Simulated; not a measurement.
NiS: checking an input

System: NiS, the coordinates of a database entry, unrelaxed (space group R3m); the cell holds 6 atoms. Forces or pressure are large there, so the entry is far from the computed equilibrium and may be faulty or of a sample under other conditions. Source: COD entry 1011038, which need not be the ambient phase.

The calculation used DFT, PBE, PAW, plane waves, scalar-relativistic in a development build ahead of 0.2.0.

```yaml
crystal:
  lattice:
    - [4.79857516, 2.77045866, 1.05254195]
    - [-4.79857516, 2.77045866, 1.05254195]
    - [0.0, -5.54091733, 1.05254195]
  atoms:
    - { symbol: Ni, position: [0.0, 0.67, 0.0] }
    - { symbol: Ni, position: [0.67, 0.0, 0.0] }
    - { symbol: Ni, position: [0.0, 0.0, 0.67] }
    - { symbol: S, position: [0.57, 0.3, 0.3] }
    - { symbol: S, position: [0.3, 0.3, 0.57] }
    - { symbol: S, position: [0.3, 0.57, 0.3] }
hamiltonian:
  xc: pbe
  pseudopotentials: { kind: paw }
basis:
  ecutwfc: 420
kpoints:
  mp_grid: { grid: [6, 6, 6] }
scf:
  occupations: { method: fermi_dirac, width: 0.1 }
  lower_state_search: "off"
  n_extra_bands: 0
  max_iter: 80
output:
  forces: true
  stress: true
```

Spin is off, though the compound may be magnetic.

Launched as:
```sh
dft run input.yaml --threads 2 --pin off --max-ram 5120MiB --backend cpu --events-out ev --progress --plain --runs-dir out
```

Machine: 2 threads of Arm Neoverse V1, on a shared host.

Problem. Does the program run this input?

Solution. No, it refuses it: inconsistent input (scf.n_extra_bands, scf.occupations.method): n_bands = 36 leaves no empty band above the 36 bands per channel that the deck's 72 electrons occupy, and the occupations search for the Fermi level (a smearing at a finite width, or tetrahedra): a level found among occupied bands alone can fill a metal as an insulator [...]

Problem. What has to change?

Solution. The setting at fault is “0 bands beyond the filled ones”: with Fermi–Dirac smearing of 0.1 eV and the automatic number of bands the same cell converges in 8 iterations, with no gap on the k-mesh. Changes that cure it: 12 bands beyond the filled ones (8 iterations).
